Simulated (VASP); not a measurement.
# Sn (P6_3/mmc) in VASP: notebook

The runs below take Sn through single point, with r2SCAN.

Program: VASP 6.6.1. These are calculated values, not measurements. Logs are shortened: lines on timing, memory, paths and dates and some standing lists are left out, and cuts for length are marked.

### 1 Starting point

Symmetry: P6_3/mmc, No. 194, hexagonal system. The conventional cell has a = 4.017 Å, b = 4.017 Å, c = 10.940 Å, α = 90.00°, β = 90.00°, γ = 120.00°. Sn (site symmetry -6m2) is surrounded by 3 Sn at 2.32 Å. Around Sn (site symmetry -6m2) lie 3 Sn at 2.32 Å.

The cell was built by a generator and needn't be a form met in nature.

### 2 Single point, r2SCAN

Input file POSCAR:

```
Sn
1.0
    4.0166735406      0.0000000000      0.0000000000
   -2.0083367703      3.4785413248      0.0000000000
    0.0000000000      0.0000000000     10.9397206186
Sn
4
Direct
    0.0000000000      0.0000000000      0.2500000000
    0.0000000000      0.0000000000      0.7500000000
    0.3333333333      0.6666666667      0.7500000000
    0.6666666667      0.3333333333      0.2500000000
```

Input file INCAR.step1:

```
SYSTEM = Sn
PREC = Accurate ; ENCUT = 520
ISMEAR = 0 ; SIGMA = 0.1
LREAL = .FALSE. ; LASPH = .TRUE.
NELM = 100 ; NBANDS = 36
GGA = PE ; ALGO = Normal
EDIFF = 1E-4 ; LWAVE = .TRUE.
LCHARG = .FALSE.
```

Input file INCAR.step2:

```
SYSTEM = Sn
PREC = Accurate ; ENCUT = 520
EDIFF = 1E-6 ; ISMEAR = 0
SIGMA = 0.1 ; LREAL = .FALSE.
LASPH = .TRUE. ; NELM = 100
ALGO = Normal ; ISIF = 2
LWAVE = .FALSE. ; LCHARG = .FALSE.
METAGGA = R2SCAN ; LMIXTAU = .TRUE.
NBANDS = 36 ; ISTART = 1
```

Input file KPOINTS:

```
Automatic mesh
0
G
  6 6 2
  0 0 0
```

Potentials or basis: VASP PAW PBE potentials, release 64 (Sn_d).

Launch:

```sh
cat potpaw_PBE.64/Sn_d/POTCAR > POTCAR
cp INCAR.step1 INCAR
mpirun -np 1 vasp_std > vasp.out
cp INCAR.step2 INCAR
mpirun -np 1 vasp_std > vasp.out
```

OUTCAR:

```text
SYSTEM = Sn
   PREC = Accurate
   ENCUT = 520
   EDIFF = 1E-6
   ISMEAR = 0
   LREAL = .FALSE.
   LASPH = .TRUE.
   NELM = 100
   ISIF = 2
   METAGGA = R2SCAN
   ISTART = 1

 ion  position               nearest neighbor table
   1  0.000  0.000  0.250-   4 2.32   4 2.32   4 2.32
   2  0.000  0.000  0.750-   3 2.32   3 2.32   3 2.32
   3  0.333  0.667  0.750-   2 2.32   2 2.32   2 2.32
   4  0.667  0.333  0.250-   1 2.32   1 2.32   1 2.32

  LATTYP: Found a hexagonal cell.
 ALAT       =     4.0166735406
 C/A-ratio  =     2.7235772357

  Lattice vectors:

 A1 = (   4.0166735406,   0.0000000000,   0.0000000000)
 A2 = (  -2.0083367703,   3.4785413248,   0.0000000000)
 A3 = (   0.0000000000,   0.0000000000,  10.9397206186)

Analysis of symmetry for initial positions (statically):
=====================================================================
 Subroutine PRICEL returns:
 Original cell was already a primitive cell.

 Routine SETGRP: Setting up the symmetry group for a
 hexagonal supercell.

 Subroutine GETGRP returns: Found 24 space group operations
 (whereof 12 operations were pure point group operations)
 out of a pool of 24 trial point group operations.

The static configuration has the point symmetry D_3d.
 The point group associated with its full space group is D_6h.

Analysis of symmetry for dynamics (positions and initial velocities):
=====================================================================
 Subroutine PRICEL returns:
 Original cell was already a primitive cell.

 Routine SETGRP: Setting up the symmetry group for a
 hexagonal supercell.

 Subroutine GETGRP returns: Found 24 space group operations
 (whereof 12 operations were pure point group operations)
 out of a pool of 24 trial point group operations.

The dynamic configuration has the point symmetry D_3d.
 The point group associated with its full space group is D_6h.

 Subroutine INISYM returns: Found 24 space group operations
 (whereof 12 operations are pure point group operations),
 and found     1 'primitive' translations

----------------------------------------------------------------------------------------

                                     Primitive cell

  volume of cell :     152.8516

  direct lattice vectors                    reciprocal lattice vectors
     4.016673541  0.000000000  0.000000000     0.248962230  0.143738410  0.000000000
    -2.008336770  3.478541325  0.000000000     0.000000000  0.287476820  0.000000000
     0.000000000  0.000000000 10.939720619     0.000000000  0.000000000  0.091410013

  length of vectors
     4.016673541  4.016673541 10.939720619     0.287476820  0.287476820  0.091410013

  position of ions in fractional coordinates (direct lattice)
     0.000000000  0.000000000  0.250000000
     0.000000000  0.000000000  0.750000000
     0.333333333  0.666666667  0.750000000
     0.666666667  0.333333333  0.250000000

  ion indices of the primitive-cell ions
   primitive index   ion index
                 1           1
                 2           2
                 3           3
                 4           4

----------------------------------------------------------------------------------------

 KPOINTS: Automatic mesh

Automatic generation of k-mesh.
 Grid dimensions read from file:
 generate k-points for:    6    6    2

 Generating k-lattice:

  Cartesian coordinates                     Fractional coordinates (reciprocal lattice)
     0.041493705  0.023956402  0.000000000     0.166666667 -0.000000000  0.000000000
     0.000000000  0.047912803  0.000000000     0.000000000  0.166666667  0.000000000
     0.000000000  0.000000000  0.045705006     0.000000000  0.000000000  0.500000000

  Length of vectors
     0.047912803  0.047912803  0.045705006

  Shift w.r.t. Gamma in fractional coordinates (k-lattice)
     0.000000000  0.000000000  0.000000000

 Subroutine IBZKPT returns following result:
 ===========================================

 Found     14 irreducible k-points:

 Following reciprocal coordinates:
            Coordinates               Weight
  0.000000  0.000000  0.000000      1.000000
  0.166667  0.000000  0.000000      6.000000
  0.333333  0.000000  0.000000      6.000000
  0.500000  0.000000  0.000000      3.000000
  0.166667  0.166667  0.000000      6.000000
  0.333333  0.166667  0.000000     12.000000
  0.333333  0.333333  0.000000      2.000000
  0.000000  0.000000  0.500000      1.000000
  0.166667  0.000000  0.500000      6.000000
  0.333333  0.000000  0.500000      6.000000
  0.500000  0.000000  0.500000      3.000000
  0.166667  0.166667  0.500000      6.000000
  0.333333  0.166667  0.500000     12.000000
  0.333333  0.333333  0.500000      2.000000
   k-points           NKPTS =     14   k-points in BZ     NKDIM =     14   number of bands    NBANDS=     36
   number of dos      NEDOS =    301   number of ions     NIONS =      4
   total plane-waves  NPLWV =  75600
   dimension x,y,z NGX =    30 NGY =   30 NGZ =   84
   dimension x,y,z NGXF=    60 NGYF=   60 NGZF=  168
   ions per type =               4
   NGX,Y,Z   is equivalent  to a cutoff of  12.42, 12.42, 12.77 a.u.
   NGXF,Y,Z  is equivalent  to a cutoff of  24.83, 24.83, 25.53 a.u.
 SYSTEM =  Sn
   PREC   = accura    normal or accurate (medium, high low for compatibility)
   ISTART =      1    job   : 0-new  1-cont  2-samecut
   ICHARG =      0    charge: 1-file 2-atom 10-const
   ISPIN  =      1    spin polarized calculation?
   LNONCOLLINEAR =      F non collinear calculations
   LSORBIT =      F    spin-orbit coupling
   LASPH  =      T    aspherical Exc in radial PAW
   ENCUT  =  520.0 eV  38.22 Ry    6.18 a.u.   7.47  7.47 20.34*2*pi/ulx,y,z
   NELM   =    100;   NELMIN=  2; NELMDL=  0     # of ELM steps
   EDIFF  = 0.1E-05   stopping-criterion for ELM
   LREAL  =      F    real-space projection
   EDIFFG = 0.1E-04   stopping-criterion for IOM
   NSW    =      0    number of steps for IOM
   IBRION =     -1    ionic relax: 0-MD 1-quasi-New 2-CG
   NFREE  =      0    steps in history (QN), initial steepest desc. (CG)
   ISIF   =      2    stress and relaxation
   ISYM   =      2    0-nonsym 1-usesym 2-fastsym
   POTIM  = 0.5000    time-step for ionic-motion
   TEBEG  =    0.0;   TEEND  =   0.0 temperature during run
   PSTRESS=    0.0 pullay stress
   NELECT =      56.0000    total number of electrons
   NUPDOWN=      -1.0000    fix difference up-down
   EMIN   =  10.00;   EMAX   =-10.00  energy-range for DOS
   EFERMI =   0.00;   METHOD = LEGACY
   ISMEAR =     0;   SIGMA  =   0.10  broadening in eV -4-tet -1-fermi 0-gaus
   EFERMI_NEDOS =   21; number of points for ismear=-14 and -15
   IALGO  =     38    algorithm
   IMIX   =      4    mixing-type and parameters
     AMIX     =   0.40;   BMIX     =  1.00
     AMIX_MAG =   1.60;   BMIX_MAG =  1.00
  volume/ion in A,a.u.               =      38.21       257.87
  Fermi-wavevector in a.u.,A,eV,Ry     =   1.171424  2.213671 18.670386  1.372235
  Thomas-Fermi vector in A             =   2.307868
   LORBIT       =      0    0 simple, 1 ext, 2 COOP (PROOUT), +10 PAW based schemes
   METAGGA = R2SCAN    functional components
   LHFCALC =     F    Hartree Fock is set to
   AEXX    =    0.0000 exact exchange contribution
   IVDW    =     0    specifies the selected vdW correction
   LEPSILON=     F    determine dielectric tensor
   LRPA    =     F    only Hartree local field effects (RPA)
 non-spin polarized calculation
 Gauss-broadening in eV      SIGMA  =   0.10
  energy-cutoff  :      520.00
  volume of cell :      152.85
 maximum number of plane-waves:      4148
 NGX is ok and might be reduce to    30

 number of electron      55.9999966 magnetization

 Free energy of the ion-electron system (eV)
  ---------------------------------------------------
  ext. energy  EPLUGINS =         0.00000000
  ---------------------------------------------------
  free energy    TOTEN  =       -90.26540944 eV

  energy without entropy =      -90.25603555  energy(sigma->0) =      -90.26072250

 E-fermi :   4.4354     XC(G=0):  -8.4697

 val. band max:        4.4281617402   @ k =   0.3333   0.3333   0.0000
 cond. band min:       4.4363107806   @ k =   0.3333   0.3333   0.5000
 fundamental gap:      0.0081490404
 Fermi energy:         4.4354498588

 k-point     1 :       0.0000    0.0000    0.0000
  band No.  band energies     occupation
      1     -19.0633      2.00000
      2     -19.0631      2.00000
      3     -18.9335      2.00000
      4     -18.9335      2.00000
      5     -18.9334      2.00000
      6     -18.9334      2.00000
[... 28 lines left out ...]
     35       8.7245      0.00000
     36      10.1937      0.00000

 k-point     2 :       0.1667    0.0000    0.0000
  band No.  band energies     occupation
      1     -19.1716      2.00000
      2     -19.1715      2.00000
      3     -19.1293      2.00000
      4     -19.1293      2.00000
      5     -19.0004      2.00000
      6     -19.0003      2.00000
[... 28 lines left out ...]
     35      10.2181      0.00000
     36      10.2662      0.00000

 k-point     3 :       0.3333    0.0000    0.0000
  band No.  band energies     occupation
      1     -19.4186      2.00000
      2     -19.4186      2.00000
      3     -19.3705      2.00000
      4     -19.3705      2.00000
      5     -18.9629      2.00000
      6     -18.9628      2.00000
[... 28 lines left out ...]
     35      11.7981      0.00000
     36      12.0055      0.00000

 k-point     4 :       0.5000    0.0000    0.0000
  band No.  band energies     occupation
      1     -19.5179      2.00000
      2     -19.5179      2.00000
      3     -19.4617      2.00000
      4     -19.4617      2.00000
      5     -18.9391      2.00000
      6     -18.9390      2.00000
[... 28 lines left out ...]
     35      11.3580      0.00000
     36      11.5389      0.00000

 k-point     5 :       0.1667    0.1667    0.0000
  band No.  band energies     occupation
      1     -19.4488      2.00000
      2     -19.4488      2.00000
      3     -19.1863      2.00000
      4     -19.1862      2.00000
      5     -19.0170      2.00000
      6     -19.0169      2.00000
[... 28 lines left out ...]
     35       9.2577      0.00000
     36      10.5821      0.00000

 k-point     6 :       0.3333    0.1667    0.0000
  band No.  band energies     occupation
      1     -19.6487      2.00000
      2     -19.6487      2.00000
      3     -19.2600      2.00000
      4     -19.2600      2.00000
      5     -18.9957      2.00000
      6     -18.9957      2.00000
[... 28 lines left out ...]
     35      10.0406      0.00000
     36      10.8400      0.00000

 k-point     7 :       0.3333    0.3333    0.0000
  band No.  band energies     occupation
      1     -19.7480      2.00000
      2     -19.7480      2.00000
      3     -19.1082      2.00000
      4     -19.1082      2.00000
      5     -19.1081      2.00000
      6     -19.1080      2.00000
[... 28 lines left out ...]
     35      10.5539      0.00000
     36      11.8819      0.00000

 k-point     8 :       0.0000    0.0000    0.5000
  band No.  band energies     occupation
      1     -19.0632      2.00000
      2     -19.0632      2.00000
      3     -18.9334      2.00000
      4     -18.9334      2.00000
      5     -18.9334      2.00000
      6     -18.9334      2.00000
[... 28 lines left out ...]
     35       8.7067      0.00000
     36       8.7067      0.00000

 k-point     9 :       0.1667    0.0000    0.5000
  band No.  band energies     occupation
      1     -19.1716      2.00000
      2     -19.1716      2.00000
      3     -19.1293      2.00000
      4     -19.1293      2.00000
      5     -19.0004      2.00000
      6     -19.0004      2.00000
[... 28 lines left out ...]
     35      10.2411      0.00000
     36      10.2411      0.00000

 k-point    10 :       0.3333    0.0000    0.5000
  band No.  band energies     occupation
      1     -19.4186      2.00000
      2     -19.4186      2.00000
      3     -19.3705      2.00000
      4     -19.3705      2.00000
      5     -18.9628      2.00000
      6     -18.9628      2.00000
[... 28 lines left out ...]
     35      12.0016      0.00000
     36      12.0016      0.00000

 k-point    11 :       0.5000    0.0000    0.5000
  band No.  band energies     occupation
      1     -19.5179      2.00000
      2     -19.5179      2.00000
      3     -19.4617      2.00000
      4     -19.4617      2.00000
      5     -18.9390      2.00000
      6     -18.9390      2.00000
[... 28 lines left out ...]
     35      10.9036      0.00000
     36      10.9036      0.00000

 k-point    12 :       0.1667    0.1667    0.5000
  band No.  band energies     occupation
      1     -19.4488      2.00000
      2     -19.4488      2.00000
      3     -19.1863      2.00000
      4     -19.1863      2.00000
      5     -19.0170      2.00000
      6     -19.0170      2.00000
[... 28 lines left out ...]
     35       9.2269      0.00000
     36       9.2269      0.00000

 k-point    13 :       0.3333    0.1667    0.5000
  band No.  band energies     occupation
      1     -19.6487      2.00000
      2     -19.6487      2.00000
      3     -19.2600      2.00000
      4     -19.2600      2.00000
      5     -18.9957      2.00000
      6     -18.9957      2.00000
[... 28 lines left out ...]
     35      10.6301      0.00000
     36      10.6301      0.00000

 k-point    14 :       0.3333    0.3333    0.5000
  band No.  band energies     occupation
      1     -19.7480      2.00000
      2     -19.7480      2.00000
      3     -19.1082      2.00000
      4     -19.1082      2.00000
      5     -19.1080      2.00000
      6     -19.1080      2.00000
[... 28 lines left out ...]
     35      11.6162      0.00000
     36      11.6162      0.00000

------------------------ aborting loop because EDIFF is reached ----------------------------------------

  FORCE on cell =-STRESS in cart. coord.  units (eV):
  Direction    XX          YY          ZZ          XY          YZ          ZX
  --------------------------------------------------------------------------------------
  -------------------------------------------------------------------------------------
  Total       46.9097635     46.9097635     -0.6242813      0.0000000      0.0000000      0.0000000
  in kB      491.7041710    491.7041710     -6.5436640      0.0000000      0.0000000      0.0000000
  external PRESSURE =     325.6215594 kB  Pullay stress =       0.0000000 kB

 VOLUME and BASIS-vectors are now :
 -----------------------------------------------------------------------------
  energy-cutoff  :      520.00
  volume of cell :      152.85
      direct lattice vectors                 reciprocal lattice vectors
     4.016673541  0.000000000  0.000000000     0.248962230  0.143738410  0.000000000
    -2.008336770  3.478541325  0.000000000     0.000000000  0.287476820  0.000000000
     0.000000000  0.000000000 10.939720619     0.000000000  0.000000000  0.091410013

 POSITION                                       TOTAL-FORCE (eV/Angst)
 -----------------------------------------------------------------------------------
      0.00000      0.00000      2.73493         0.000000      0.000000      0.000000
      0.00000      0.00000      8.20479         0.000000     -0.000000      0.000000
     -0.00000      2.31903      8.20479         0.000000     -0.000000      0.000000
      2.00834      1.15951      2.73493        -0.000000      0.000000     -0.000000
 -----------------------------------------------------------------------------------
    total drift:                                0.000000      0.000000      0.000000

  FREE ENERGIE OF THE ION-ELECTRON SYSTEM (eV)
  ---------------------------------------------------
  free  energy   TOTEN  =       -90.2654094402 eV

  energy  without entropy=      -90.2560355543  energy(sigma->0) =      -90.26072250
```

It took 5 min on 1 thread of Intel Xeon Platinum 8259CL at 2.50GHz (Skylake/Cascade Lake), shared host; peak memory 0.3 GiB.

What came out:

```yaml
Free_energy: -90.2654 eV
Pressure: 32.6 GPa
Band_gap_on_the_k_mesh: none (metal or under the smearing width)
```

Caveat: the pressure on the cell as given is tens of GPa; the PAW data sets were made with another functional, which shifts forces and pressure a little.

### 3 Single point, r2SCAN

This run uses another cell than the first one: it holds 2 atoms, not 4.

Input file POSCAR:

```
Sn
1.0
   -2.9401404553      2.9401404553      1.5993019889
    2.9401404553     -2.9401404553      1.5993019889
    2.9401404553      2.9401404553     -1.5993019889
Sn
2
Direct
    0.7500000000      0.2500000000      0.5000000000
    0.0000000000      0.0000000000      0.0000000000
```

Input file INCAR.step1:

```
SYSTEM = Sn
PREC = Accurate
ENCUT = 520
ISMEAR = 0
SIGMA = 0.1
LREAL = .FALSE.
LASPH = .TRUE.
NELM = 100
NBANDS = 21
GGA = PE
ALGO = Normal
EDIFF = 1E-4
LWAVE = .TRUE.
LCHARG = .FALSE.
```

Input file INCAR.step2:

```
SYSTEM = Sn
PREC = Accurate
ENCUT = 520
EDIFF = 1E-6
ISMEAR = 0
SIGMA = 0.1
LREAL = .FALSE.
LASPH = .TRUE.
NELM = 100
ALGO = Normal
ISIF = 2
LWAVE = .FALSE.
LCHARG = .FALSE.
METAGGA = R2SCAN
LMIXTAU = .TRUE.
NBANDS = 21
ISTART = 1
```

Input file KPOINTS:

```
regular mesh
0
G
  6 6 6
  0 0 0
```

Potentials or basis: VASP PAW PBE potentials, release 64 (Sn_d).

Launch:

```sh
cat potpaw_PBE.64/Sn_d/POTCAR > POTCAR
cp INCAR.step1 INCAR
mpirun -np 1 vasp_std > vasp.out
cp INCAR.step2 INCAR
mpirun -np 1 vasp_std > vasp.out
```

Run time: 89 s. Hardware: 1 thread of Intel Xeon Platinum 8559C (Emerald Rapids), shared host; peak memory 0.22 GiB.

Results (log left out):

```yaml
Free_energy: -49.2365 eV
Pressure: -0.2 GPa
Band_gap_on_the_k_mesh: none (metal or under the smearing width)
```

Stress tensor (GPa, compression positive):
```
 0.20  0.00  0.00
 0.00  0.20  0.00
 0.00  0.00 -1.13
```

Levels at points of the mesh, in eV from the Fermi level:
| k point | band 12 | band 13 | band 14 | band 15 | band 16 | band 17 |
| --- | --- | --- | --- | --- | --- | --- |
| (0.00, 0.00, 0.00) | -3.90 | -2.28 | -2.28 | 3.20 | 6.27 | 6.27 |
| (0.50, 0.00, 0.00) | -5.73 | -2.52 | -2.01 | -1.40 | 2.37 | 2.81 |
| (0.50, 0.50, 0.00) | -9.38 | 0.38 | 0.38 | 1.58 | 1.58 | 6.18 |
| (0.50, 0.50, 0.50) | -8.01 | -5.10 | -5.10 | 5.14 | 5.14 | 9.56 |

Caveat: the k mesh is coarse (spacing up to 0.37 Å⁻¹), so the values aren't converged; the PAW data sets were made with another functional, which shifts forces and pressure a little.

[end of part 1 of 2]
